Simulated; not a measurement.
**TaS2**

The computed numbers are results of PBE with spin–orbit coupling (two-component spinors) in a plane-wave PAW code at 420 eV, Γ-centred 12×12×6 mesh, 0.05 eV Gaussian smearing. The datasets are the program's generated set soft_2.

```
CELL_PARAMETERS angstrom
3.37813 0.00000 0.00000
-1.68907 2.92555 0.00000
0.00000 0.00000 6.80222
ATOMIC_POSITIONS crystal
Ta 0.00000 0.00000 0.00000
S 0.33333 0.66667 0.22527
S 0.66667 0.33333 0.77473
```

The chain of runs began from a cell as deposited in COD, expanded in volume. The relaxation kept the space group but changed the cell's proportions, one axis by 10 % at equal volume, so the results may not describe the measured structure.

Magnetic state: non-magnetic, site spin moments none.

The cell has space group P-3m1 (read at 0.01 Å). In it the stress is -0.02, -0.02, -0.01, 0.00, 0.00, 0.00 GPa and the largest force component 0.000 eV/Å. Each change below starts from this cell, without further relaxation. Stress is in GPa, positive in compression, in the order xx, yy, zz, yz, xz, xy; energies are counted from the cell above and are free energies with the smearing's entropy, which match forces and stress in a metal.

What happens when atom 2 (S) is moved by 0.12 Å along z?

The energy changes by 90.7 meV per cell, and the force on it along the shift is -1.463 eV/Å (−F/u = 12.19 eV/Å²). Stress: -2.67, -2.67, -6.51, 0.00, 0.00, 0.00.
```tsv
atom	Fx (eV/Å)	Fy	Fz
Ta1	0.000	0.000	1.263
S2	0.000	0.000	-1.463
S3	0.000	0.000	0.200
```
In a harmonic crystal the energy would rise by −½F·u = ½ × 12.19 × 0.12² eV = 87.8 meV, close to the run's value; the rest is anharmonic or numerical.

What stress follows from an engineering strain of 3 % in xx, atoms carried along?

-5.21, -1.58, -2.25, 0.95, 0.00, 0.00 GPa; the energy changes by 34.0 meV per cell.
```tsv
atom	Fx (eV/Å)	Fy	Fz
Ta1	0.000	0.000	0.000
S2	0.000	0.133	-0.319
S3	0.000	-0.133	0.319
```
The change of the stress over the strain gives a clamped-atom stiffness of about 173 GPa for this component, a secant value that lies under the elastic constant in tension and over it in compression, by several per cent for each per cent of strain.
In a harmonic crystal the energy would rise by V(½Cε² − σ₀ε), with σ₀ the stress of the unstrained cell, = 32.9 meV, close to the run's value; the rest has the sign of the anharmonic part, which a secant stiffness overstates.

The starting moments died out; a magnetic state reached from other starts isn't excluded. The structure is built of weakly bound layers, and this functional has no dispersion term, so their spacing and all that hangs on it (volume, the soft elastic constants, low modes, dielectric constants) are poorly given.

The response is governed by the covalent Ta–S bonds within the layer. Moving one sulfur outward stretches its bonds to tantalum, which takes up most of the reaction, 1.263 of 1.463 eV/Å. The small remainder on the other sulfur may come through the shared metal atom or from S–S repulsion across the gap; both would push it the same way, so this run can't separate them. The energy lies slightly above the harmonic estimate, as expected for a bond that softens on stretching.

In-plane strain acts on the same oblique bonds. This explains the tension along z and the forces drawing both sulfurs towards the tantalum plane. Letting them follow would thin the layer and relieve part of the stress, so the relaxed-atom stiffness should fall below 173 GPa.

The restoring force on sulfur doesn't establish that the undistorted metal is stable: octahedral TaS2, with its formally d¹ tantalum, is known for a charge-density wave that clusters the metal atoms in a larger cell, a distortion that this single-formula cell excludes.

Cost: 3 timed runs behind this (inputs of 3 atoms) took 39 s to 1.8 min of wall time each, on 4 threads of Arm Neoverse V1. Launch command: `dft run input.yaml --threads 4 --pin off --max-ram 7168MiB --backend cpu --events-out ev --progress --plain --runs-dir out`. The hosts were shared, so the times are rough. The program was a development build.
